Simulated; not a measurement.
MgB$_{2}$: do energies and stresses tell the same story?

These are results of DFT PBE, scalar-relativistic, plane waves, PAW, not measurements.

Cutoff 420 eV; k points 15×15×12 on the computed 3-atom cell (Γ-centred); Gaussian smearing, width 0.10 eV; no spin polarisation.

Relaxed cell: P6/mmm, a = 3.073 Å, b = 3.073 Å, c = 3.532 Å, α = 90.00°, β = 90.00°, γ = 120.00°, 3 atoms in the primitive cell. Whether it is the stable form of this composition wasn't checked.

Energies at zero smearing and pressures from the stress tensor, at volumes with shape and atoms relaxed:
| V (Å³/atom) | E − E(first) (meV/atom) | P (GPa) |
| --- | --- | --- |
| 8.472 | 0.00 | 22.97 |
| 8.761 | -34.89 | 15.97 |
| 9.050 | -58.07 | 9.89 |
| 9.339 | -71.08 | 4.61 |
| 9.628 | -75.18 | 0.00 |
| 9.917 | -71.53 | -4.02 |
| 10.205 | -61.10 | -7.50 |
| 10.591 | -38.13 | -11.49 |

Problem. Check P = −dE/dV between neighbouring volumes, and get the bulk modulus from the pressures alone.

Solution. With 1 eV/Å³ = 160.2 GPa:
```
middle V (Å³/atom)  −ΔE/ΔV (GPa) mean P (GPa)
             8.617        19.356        19.469
             8.906        12.858        12.931
             9.195         7.213         7.251
             9.483         2.276         2.303
             9.772        -2.026        -2.011
            10.061        -5.785        -5.757
            10.398        -9.557        -9.494
```

The two differ by 0.11 GPa at most. The mean of two end pressures misses the average over a step by about ΔV² P″/12, up to 0.08 GPa here; with that taken off 0.03 GPa remains. The stress is the derivative of the free energy, not of the energy at zero smearing, and with free energies 0.01 GPa remains. Around V = 9.628 Å³/atom, the two neighbours give B = −V ΔP/ΔV = 9.628 × 8.63 / 0.578 = 143.8 GPa, against B0 = 143.1 GPa from the Birch–Murnaghan fit of the energies.

Wall time of the runs with 3 atoms in the input, where recorded: PBE fixed-volume relaxation (4 runs), 15 to 17 s each; PBE cell relaxation, 23 s; PBE single point, 29 s. They ran on one thread of Arm Neoverse V1. Launch command: `dft run input.yaml --threads 1 --pin off --max-ram 2560MiB --backend cpu --events-out ev --progress --plain --runs-dir out`. The times give a sense of scale, and aren't a controlled comparison. The hosts were shared, and the program was a development build.
